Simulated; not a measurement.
# InRh (Pm-3m): further runs

Runs on InRh. Level: PBE. Tasks: relaxation of cell and atoms.

Everything below comes from runs of the program. Logs are shortened: lines on timing, memory, paths and dates and some standing lists are left out, and cuts for length are marked.

**1. The structure**

It takes space group Pm-3m (No. 221, cubic). Conventional cell: a = 3.196 Å, b = 3.196 Å, c = 3.196 Å, α = 90.00°, β = 90.00°, γ = 90.00°. In (site symmetry m-3m) is surrounded by 8 Rh at 2.77 Å. Rh (site symmetry m-3m) has 8 In at 2.77 Å as nearest neighbours.

**2. Relaxation of cell and atoms, PBE**

Input file input.yaml:

```yaml
crystal:
  lattice:
    - [3.196, 0.0, 0.0]
    - [0.0, 3.196, 0.0]
    - [0.0, 0.0, 3.196]
  atoms:
    - { symbol: In, position: [0.5, 0.5, 0.5] }
    - { symbol: Rh, position: [0.0, 0.0, 0.0] }
hamiltonian:
  xc: pbe
  pseudopotentials: { kind: paw }
kpoints:
  mp_grid: { grid: [8, 8, 8] }
scf:
  occupations: { method: fermi_dirac, width: 0.05 }
output:
  forces: true
  stress: true
  eigenvalues: true
relax:
  f_tol: 0.01
  max_steps: 40
  cell: { stress_tol: 0.05 }
```

Potentials or basis: built-in PAW.

Launch:

```console
> dft run input.yaml --threads 2 --pin off --max-ram 5632MiB --backend cpu --events-out ev --progress --plain --runs-dir out
```

Output:

```text
Warning: RAYON_NUM_THREADS=2 ignored (pool sized by the plan → 2); use --threads N
Engine: dft, aarch64-unknown-linux-gnu
Pseudopotentials: kind: paw
Pseudopotential: In, paw, valence charge 13, recommended cutoff 420 eV (normal), In.paw
Pseudopotential: Rh, paw, valence charge 17, recommended cutoff 420 eV (normal), Rh.paw
Functional definition: PBE
  parameter kappa = 0.804
  parameter beta = 0.06672455060314922
  exchange = pbe_x(kappa = kappa, mu = beta*pi^2/3)
  correlation = pbe_c(beta = beta)
Crystal: 2 atoms, lattice volume = 32.645 Å³
Basis set: ecut = 420 eV, 619 PW (Γ), exchange–correlation on 48×48×48 points (8 copies of the dense FFT grid, shifted against one another)
Bands: 19, of which v1, the nominal top of the filled ones, is band 15 counted from 1 (14 counted from 0)
Symmetry: 48 space group operations
Space group: Pm-3m (ITA 221), of the structure as read, at distance tolerance 3.2e-5 Å
k-points: 35 of 512
Non-local potential: In, projectors of the file, l = 0: 2, l = 1: 2, l = 2: 2, l = 3: 2
Non-local potential: Rh, projectors of the file, l = 0: 3, l = 1: 2, l = 2: 2, l = 3: 1
PAW form: soft (Blöchl's): semilocal exchange-correlation on the pseudo side does not see the compensation charge
PAW one-centre angular grid: In, 590 points (default); XC on 64 Gauss nodes
PAW one-centre angular grid: Rh, 590 points (default); XC on 64 Gauss nodes
Initial density: superposition of atomic densities (neutral atoms: chi_scale 0, normalization atom), corrected by the library's trained network
Initial wavefunctions: pseudopotential atomic-orbital guess
Functional: x = pbe(κ = 0.804, μ = 0.2195149727645171), c = pbe(β = 0.06672455060314922)
SCF iter   1: F=—  HF=-12001.512433 eV  |F-HF|=—  |Δ(HF+E_count)|=         —  Δρ=1.44e-3  dr2=4.24e-4  ethr=1.77e-3  ⟨swp⟩=5.8  Hψ=2924  notcnv=0
preconditioner: auto → none  [metal: Δε(μ)=0.048 eV  Ē_g=13.746 eV  σ=0.050 eV  W_gap=0.24  n_scr=6 (ndim 8)  ℏωp=30.5 eV  f_vac=0.000  D(μ)=1.39/eV (n_scr^D=6)  sad-step TF]
SCF iter   2: F=—  HF=-12001.513092 eV  |F-HF|=—  |Δ(HF+E_count)|=   6.59e-4  Δρ=8.42e-4  dr2=1.83e-4  ethr=1.41e-6  ⟨swp⟩=3.0  Hψ=1619  notcnv=0
SCF iter   3: F=—  HF=-12001.513162 eV  |F-HF|=—  |Δ(HF+E_count)|=   6.98e-5  Δρ=1.82e-4  dr2=8.22e-6  ethr=6.09e-7  ⟨swp⟩=2.1  Hψ=1024  notcnv=0
SCF iter   4: F=—  HF=-12001.513150 eV  |F-HF|=—  |Δ(HF+E_count)|=   1.15e-5  Δρ=3.63e-5  dr2=1.83e-7  ethr=2.74e-8  ⟨swp⟩=2.0  Hψ=922  notcnv=0
iter 5 did not close the SCF: its close was put off for the readings that it lacked (scf_convergence_deferred on its scf_iter line)
SCF iter   5: F=-12001.513150 eV  HF=-12001.513150 eV  |F-HF|=3.49e-9  |Δ(HF+E_count)|=   1.88e-8  Δρ=9.99e-6  dr2=1.28e-8  ethr=6.11e-10  ⟨swp⟩=2.3  Hψ=1124  notcnv=0
SCF iter   6: F=-12001.513150 eV  HF=-12001.513150 eV  |F-HF|=9.82e-11  |Δ(HF+E_count)|=   4.88e-9  Δρ=1.48e-6  dr2=3.77e-10  ethr=4.28e-11  ⟨swp⟩=2.1  Hψ=2162  notcnv=0
SCF 1 converged in 6 iterations: F = -12001.513150 eV  dr2 = 3.77e-10
relax step   1: F+E_penalty+E_count = -12001.51315013 eV  Δ(F+E_penalty+E_count) = +0.000e0 eV  max|allowed force component| = 3.688e-29 eV/Å  Δτ_max = 0.0000 Å  P = +6.340 GPa  Ω = 32.645 Å³  (6 SCF iters, dr2 threshold 1.00e-7 eV, accepted)
Crystal: 2 atoms, lattice volume = 35.664 Å³
Basis set: ecut = 420 eV, 739 PW (Γ), exchange–correlation on 48×48×48 points (8 copies of the dense FFT grid, shifted against one another)
Initial density: handed on by an earlier stage of this run
Initial wavefunctions: those handed on with the density
iter 1 solved again at ethr=9.14e-5 eV; its pass at ethr=3.10e-3 eV (dr2=2.74e-2 eV) is discarded
SCF iter   1: F=—  HF=-12001.501925 eV  |F-HF|=—  |Δ(HF+E_count)|=         —  Δρ=7.72e-3  dr2=2.79e-2  ethr=9.14e-5  ⟨swp⟩=1.0  Hψ=3809  notcnv=0
preconditioner: auto → none  [metal: Δε(μ)=0.021 eV  Ē_g=13.097 eV  σ=0.050 eV  W_gap=0.10  n_scr=6 (ndim 8)  ℏωp=29.2 eV  f_vac=0.000  D(μ)=1.52/eV (n_scr^D=18)]
SCF iter   2: F=—  HF=-12001.497575 eV  |F-HF|=—  |Δ(HF+E_count)|=   4.35e-3  Δρ=2.16e-3  dr2=1.73e-3  ethr=9.14e-5  ⟨swp⟩=2.1  Hψ=882  notcnv=0
SCF iter   3: F=—  HF=-12001.497393 eV  |F-HF|=—  |Δ(HF+E_count)|=   1.82e-4  Δρ=5.45e-4  dr2=7.62e-5  ethr=5.75e-6  ⟨swp⟩=1.5  Hψ=687  notcnv=0
SCF iter   4: F=—  HF=-12001.497406 eV  |F-HF|=—  |Δ(HF+E_count)|=   1.28e-5  Δρ=6.11e-5  dr2=5.62e-7  ethr=2.54e-7  ⟨swp⟩=2.3  Hψ=827  notcnv=0
[... 52 lines left out ...]
SCF iter   4: F=-12001.537257 eV  HF=-12001.537257 eV  |F-HF|=5.46e-12  |Δ(HF+E_count)|=  3.27e-11  Δρ=2.97e-7  dr2=1.17e-11  ethr=5.61e-12  ⟨swp⟩=2.2  Hψ=782  notcnv=0
iter 5 did not close the SCF: its close was put off for the readings that it lacked (scf_convergence_deferred on its scf_iter line)
SCF iter   5: F=-12001.537257 eV  HF=-12001.537257 eV  |F-HF|=1.82e-12  |Δ(HF+E_count)|=  1.82e-12  Δρ=9.65e-8  dr2=9.05e-13  ethr=1.00e-12  ⟨swp⟩=1.0  Hψ=665  notcnv=0
iter 6 did not close the SCF: its close was put off for the readings that it lacked (scf_convergence_deferred on its scf_iter line)
SCF iter   6: F=-12001.537257 eV  HF=-12001.537257 eV  |F-HF|=3.64e-12  |Δ(HF+E_count)|=  3.64e-12  Δρ=1.20e-8  dr2=2.58e-14  ethr=1.00e-12  ⟨swp⟩=1.0  Hψ=665  notcnv=0
SCF iter   7: F=-12001.537257 eV  HF=-12001.537257 eV  |F-HF|=0.00e0  |Δ(HF+E_count)|=  3.64e-12  Δρ=1.52e-9  dr2=3.98e-16  ethr=1.00e-12  ⟨swp⟩=1.0  Hψ=1470  notcnv=0
SCF 6 converged in 7 iterations: F = -12001.537257 eV  dr2 = 3.98e-16
relax step   6: F+E_penalty+E_count = -12001.53725694 eV  Δ(F+E_penalty+E_count) = -1.126e-5 eV  max|allowed force component| = 1.078e-29 eV/Å  Δτ_max = 0.0000 Å  P = +0.001 GPa  Ω = 33.913 Å³  energy of the carried Pulay correction = +8.508e-6 eV  (7 SCF iters, dr2 threshold 9.76e-9 eV, accepted)
iter 1 solved again at ethr=5.56e-9 eV; its pass at ethr=3.10e-3 eV (dr2=1.67e-6 eV) is discarded
SCF iter   1: F=—  HF=-12001.537258 eV  |F-HF|=—  |Δ(HF+E_count)|=         —  Δρ=3.13e-7  dr2=8.16e-12  ethr=5.56e-9  ⟨swp⟩=4.0  Hψ=5124  notcnv=0
eigensolver tolerance schedule: the retry pair's looser diagonalisation over-reported the residual by 204415.90 of it (diagonalisation noise at 0.58 of the residual, at the tolerance the schedule requests for it); recorded, not acted on — ethr = c·dr2/N_el stays at c = 1.0e-1
iter 2 did not close the SCF: its close was put off for the readings that it lacked (scf_convergence_deferred on its scf_iter line)
SCF iter   2: F=-12001.537257 eV  HF=-12001.537257 eV  |F-HF|=1.82e-12  |Δ(HF+E_count)|=   5.58e-7  Δρ=1.83e-7  dr2=4.44e-12  ethr=1.00e-12  ⟨swp⟩=2.8  Hψ=1367  notcnv=0
iter 3 did not close the SCF: its close was put off for the readings that it lacked (scf_convergence_deferred on its scf_iter line)
SCF iter   3: F=-12001.537257 eV  HF=-12001.537257 eV  |F-HF|=0.00e0  |Δ(HF+E_count)|=    0.00e0  Δρ=1.12e-7  dr2=1.25e-12  ethr=1.00e-12  ⟨swp⟩=1.0  Hψ=665  notcnv=0
iter 4 did not close the SCF: its close was put off for the readings that it lacked (scf_convergence_deferred on its scf_iter line)
SCF iter   4: F=-12001.537257 eV  HF=-12001.537257 eV  |F-HF|=5.46e-12  |Δ(HF+E_count)|=  5.46e-12  Δρ=7.24e-8  dr2=4.49e-13  ethr=1.00e-12  ⟨swp⟩=1.0  Hψ=665  notcnv=0
iter 5 did not close the SCF: its close was put off for the readings that it lacked (scf_convergence_deferred on its scf_iter line)
SCF iter   5: F=-12001.537257 eV  HF=-12001.537257 eV  |F-HF|=3.64e-12  |Δ(HF+E_count)|=  7.28e-12  Δρ=4.82e-8  dr2=1.90e-13  ethr=1.00e-12  ⟨swp⟩=1.0  Hψ=665  notcnv=0
SCF iter   6: F=-12001.537257 eV  HF=-12001.537257 eV  |F-HF|=1.82e-12  |Δ(HF+E_count)|=  1.82e-12  Δρ=3.11e-8  dr2=7.88e-14  ethr=1.00e-12  ⟨swp⟩=2.9  Hψ=2145  notcnv=0
SCF 7 converged in 6 iterations: F = -12001.537257 eV  dr2 = 7.88e-14
relax step   7: F+E_penalty+E_count = -12001.53725694 eV  Δ(F+E_penalty+E_count) = -3.638e-12 eV  max|allowed force component| = 7.626e-30 eV/Å  Δτ_max = 0.0000 Å  P = +0.000 GPa  Ω = 33.913 Å³  stress off target by 4.93e-4 GPa  SCF on the basis re-selected at this cell (its energy is not comparable with the rows above)  (6 SCF iters)
basis re-selected at this cell: Δ(F+E_penalty+E_count) = -3.638e-12 eV, ΔP = -0.000 GPa vs the last step (what re-selecting the basis moved, of the pressure what is left beyond the Pulay correction that the steps carried, after the strain that the cell walked since its last selection, with what the two solves' SCF thresholds leave and, on support functions, any second-order correction that the steps lacked; it is no measure of the basis error at this ecutwfc). This SCF's stress stands 4.93e-4 GPa from its target on what of the cell is left free (relax.cell.stress_tol is 5.00e-2 GPa) and its largest allowed force component is 7.63e-30 eV/Å (relax.f_tol is 1.00e-2 eV/Å): within both
SCF converged after 6 iterations
Free energy (F): -12001.537257 eV
Harris-Foulkes:  -12001.537257 eV  (|F-HF|=1.82e-12)
Internal energy: -12001.526328 eV  (E = F + TS)
E sigma→0 (E₀):  -12001.531792 eV
Entropy (-TS):   -0.010929 eV (-5.465 meV/atom)
Fermi energy:    17.376254 eV
--- Per-component energies (eV) ---
  E_band       = -95.660688
  E_kinetic    = 821.479997
  E_local      = -2688.946415  (includes V_loc(G=0)·N_el)
  E_nonlocal   = 725.271994
  E_hartree    = 1002.637765
  E_xc         = -437.760345
  E_vxc        = -378.798295  (∫ρ·V_xc dr)
  E_paw        = -7745.297821  (= ΣΔE_a)
  E_vpaw       = -579.944387  (= ΣTr[D̂ρ^β])
  E_aug_tail   = 0.000898  (compensation charges beyond the density's cutoff)
  E_ewald      = -3678.912401
  E_smearing   = -0.010929  (= −TS)
  E_closure    = -0.000000  (closes the sum)
  Σ components = -12001.537257   (vs F -12001.537257, Δ=0.00e0)
--- Forces (eV/Å), atoms counted from 1 ---
  atom   1  In    -0.00000000     0.00000000     0.00000000
  atom   2  Rh     0.00000000     0.00000000    -0.00000000
  max |Σ_I F_I| component: 1.84e-29 eV/Å
--- Stress (GPa, compression-positive) ---
        0.000493      -0.000000       0.000000
       -0.000000       0.000493       0.000000
        0.000000       0.000000       0.000493
  P = ⅓ Tr σ = 0.0005 GPa (0.005 kbar)
--- Band table (eV; the first three rows and the last of 35) ---
  k-point 0: bands = ["-60.7258", "-28.6450", "-28.6450", "-28.6450", "2.4486", "2.4486", "2.8986", "2.8986", "2.8986", "7.2250", "14.1521", "14.1521", "16.1895", "16.1895", "16.1895", "21.8842", "21.8842", "21.8842", "27.8254"]
  k-point 1: bands = ["-60.7253", "-28.6534", "-28.6443", "-28.6443", "2.4585", "2.5057", "2.8823", "2.8823", "2.9040", "7.4838", "14.1549", "14.1755", "15.9388", "15.9388", "16.1754", "20.5109", "22.4518", "22.4518", "28.1837"]
  k-point 2: bands = ["-60.7242", "-28.6738", "-28.6429", "-28.6429", "2.4826", "2.6433", "2.8431", "2.8431", "2.9171", "8.2521", "13.9796", "14.1614", "15.4396", "15.4396", "16.1416", "18.4961", "23.9005", "23.9005", "28.0350"]
  k-point 34: bands = ["-60.7167", "-28.6913", "-28.6913", "-28.6913", "2.6114", "2.6114", "2.6114", "3.1367", "3.1367", "12.8245", "12.8245", "12.8245", "16.9209", "16.9209", "17.5090", "21.5733", "21.5733", "21.5733", "22.8445"]
--- Relaxed structure (5 steps of the walk, 4 accepted, 2 SCFs on fresh bases) ---
  F+E_penalty+E_count = -12001.53725694 eV   max|allowed force component| = 7.626e-30 eV/Å   (the final SCF, on the basis selected at the relaxed cell)
  cell:  # Å, volume = 33.9129 Å³
    - [3.2368425019763394, 7.0617431294198645e-34, -2.5679065925163143e-34]
    - [6.419766481290789e-35, 3.2368425019763394, 1.2839532962581572e-34]
    - [1.2839532962581572e-34, 1.2839532962581572e-34, 3.2368425019763394]
  atoms:
    - { symbol: In, position: [0.49999999999999994, 0.49999999999999994, 0.49999999999999994] }
    - { symbol: Rh, position: [-1.438676653963018e-46, -1.7698006457481567e-47, 7.421744643460012e-48] }
```

It took 4.9 s on 2 threads of Arm Neoverse V2, shared host; peak memory 0.31 GiB.

Results:

| Quantity | Value |
| --- | --- |
| Free energy | -12001.5373 eV |
| Relaxed volume | 16.96 Å³/atom |
| Relaxed cell | a = 3.237 Å, b = 3.237 Å, c = 3.237 Å, α = 90.00°, β = 90.00°, γ = 90.00° |
| Space group after relaxing (to 0.05 Å) | Pm-3m (No. 221) |
| Energy gained by relaxing | 12.1 meV/atom |
| Ionic steps | 6 |
| Pressure after relaxing | 0.0 GPa |
| Band gap on the k mesh | none (metal or under the smearing width) |

Step by step:
```
step  energy change (eV)  largest force (eV/Å)  volume (Å³)
   1              0.0000                0.0000        32.65
   2             -0.0230                0.0000        34.06
   3             -0.0233                0.0000        33.93
   4             -0.0241                0.0000        33.93
   5             -0.0241                0.0000        33.91
   6             -0.0241                0.0000        33.91
```

Final structure:
```cif
data_structure
_symmetry_space_group_name_H-M 'P 1'
_symmetry_Int_Tables_number 1
_cell_length_a 3.2368
_cell_length_b 3.2368
_cell_length_c 3.2368
_cell_angle_alpha 90.000
_cell_angle_beta 90.000
_cell_angle_gamma 90.000
_cell_volume 33.91
loop_
_atom_site_label
_atom_site_type_symbol
_atom_site_fract_x
_atom_site_fract_y
_atom_site_fract_z
_atom_site_occupancy
In1 In 0.50000 0.50000 0.50000 1
Rh1 Rh 0.00000 0.00000 0.00000 1
```

Levels at points of the mesh, in eV from the Fermi level:
```csv
k point,band 12,band 13,band 14,band 15,band 16,band 17,band 18,band 19
"(0.00, 0.00, 0.00)",-3.22,-1.19,-1.19,-1.19,4.51,4.51,4.51,10.45
"(0.00, 0.00, -0.50)",-3.21,-2.49,-2.49,-1.28,0.02,9.97,10.40,10.40
"(0.00, -0.50, -0.50)",-2.21,-2.21,-1.73,-1.73,-0.51,2.69,3.45,9.72
"(-0.50, -0.50, -0.50)",-4.55,-0.46,-0.46,0.13,4.20,4.20,4.20,5.47
```

Caveat: the plane-wave basis is chosen anew once the cell has moved, so the energies of steps on either side of that aren't comparable.

**3. Relaxation of cell and atoms, PBE, target pressure 2 GPa, at which the enthalpy is minimised**

input.yaml, as its differences from that of step 2:

```diff
@@ -22,2 +22,2 @@
   max_steps: 40
-  cell: { stress_tol: 0.05 }
+  cell: { stress_tol: 0.05, p_target: 2.0 }
```

Potentials or basis: built-in PAW.

Launch:

```console
> dft run input.yaml --threads 2 --pin off --max-ram 5632MiB --backend cpu --events-out ev --progress --plain --runs-dir out
```

Wall time 3.8 s (2 threads of Arm Neoverse V2, shared host); peak memory 0.31 GiB.

The run converged. Its results:

```
Free energy                                            : -12001.5347 eV
Relaxed volume                                         : 16.74 Å³/atom
Relaxed cell                                           : a = 3.223 Å, b = 3.223 Å, c = 3.223 Å, α = 90.00°, β = 90.00°, γ = 90.00°
Space group after relaxing (to 0.05 Å)                 : Pm-3m (No. 221)
Energy change on relaxing (the enthalpy is what falls) : -10.8 meV/atom
Ionic steps                                            : 4
Pressure after relaxing                                : 2.0 GPa
Band gap on the k mesh                                 : none (metal or under the smearing width)
```

The path:
```
step  energy change (eV)  largest force (eV/Å)  volume (Å³)
   1              0.0000                0.0000        32.65
   2             -0.0216                0.0000        33.55
   3             -0.0210                0.0000        33.49
   4             -0.0215                0.0000        33.49
```

Final structure:
```
In Rh
1.0
     3.22320    0.00000    0.00000
     0.00000    3.22320    0.00000
     0.00000    0.00000    3.22320
In Rh
1 1
Direct
  0.50000 0.50000 0.50000
  0.00000 0.00000 0.00000
```

Levels at points of the mesh, in eV from the Fermi level:
```
              k point  band 12  band 13  band 14  band 15  band 16  band 17  band 18  band 19
   (0.00, 0.00, 0.00)    -3.29    -1.21    -1.21    -1.21     4.53     4.53     4.53    10.63
  (0.00, 0.00, -0.50)    -3.27    -2.54    -2.54    -1.31     0.02    10.02    10.52    10.52
 (0.00, -0.50, -0.50)    -2.26    -2.26    -1.76    -1.76    -0.52     2.76     3.51     9.81
(-0.50, -0.50, -0.50)    -4.64    -0.46    -0.46     0.19     4.22     4.22     4.22     5.53
```

Caveat: the plane-wave basis is chosen anew once the cell has moved, so the energies of steps on either side of that aren't comparable. Zero-point motion and thermal expansion aren't in these numbers.

[end of part 1 of 2]
